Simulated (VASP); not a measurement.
The system is CaNi2.

```
Ni Ca
1.0
     0.00000    3.56266    3.56266
     3.56266    0.00000    3.56266
     3.56266    3.56266    0.00000
Ni Ca
4 2
Direct
  0.12500 0.12500 0.62500
  0.12500 0.62500 0.12500
  0.62500 0.12500 0.12500
  0.12500 0.12500 0.12500
  0.75000 0.75000 0.75000
  0.50000 0.50000 0.50000
```

The cell is a database's computed one.

```yaml
Program: VASP 6.6.1
Task: relaxation of cell and atoms
Functional: LDA
Potentials_or_basis: VASP PAW LDA potentials, release 64 (Ni, Ca_sv)
Cutoff: 600 eV
k_mesh: 7 × 7 × 7
Occupations: fermi-dirac, width 0.05 eV
Spin: collinear spin, ferromagnetic start
Starting_moments: "[1.0, 1.0, 1.0, 1.0, 0.0, 0.0] μB"
```

At the start: pressure -6.8 GPa; volume 15.07 Å³/atom.

Task: How do energy, volume and symmetry change on relaxing?

Result: Over 3 steps the energy falls by 21.8 meV/atom and the volume is 14.10 Å³/atom (-6.5 %); space group Fd-3m (No. 227, to 0.05 Å); moment 0.00 μB per cell.

Step by step:
| step | energy change (eV) | largest force (eV/Å) | pressure (GPa) | volume (Å³) |
| --- | --- | --- | --- | --- |
| 1 | 0.0000 | 0.0000 | -6.76 | 90.44 |
| 2 | -0.1087 | 0.0000 | 3.28 | 82.37 |
| 3 | -0.1309 | 0.0000 | -0.01 | 84.58 |

Final structure:
```yaml
crystal:
  lattice:
    - [0.00000, 3.48406, 3.48406]
    - [3.48406, 0.00000, 3.48406]
    - [3.48406, 3.48406, 0.00000]
  atoms:
    - { symbol: Ni, position: [0.12500, 0.12500, 0.62500] }
    - { symbol: Ni, position: [0.12500, 0.62500, 0.12500] }
    - { symbol: Ni, position: [0.62500, 0.12500, 0.12500] }
    - { symbol: Ni, position: [0.12500, 0.12500, 0.12500] }
    - { symbol: Ca, position: [0.75000, 0.75000, 0.75000] }
    - { symbol: Ca, position: [0.50000, 0.50000, 0.50000] }
```

Run time: the LDA cell relaxation behind this (6 atoms in its input) took 15 min of wall time on one MPI rank of AMD EPYC 7R43 (Zen 3). The command was `mpirun -np 1 vasp_std > vasp.out`. The host was shared, so the time is rough.
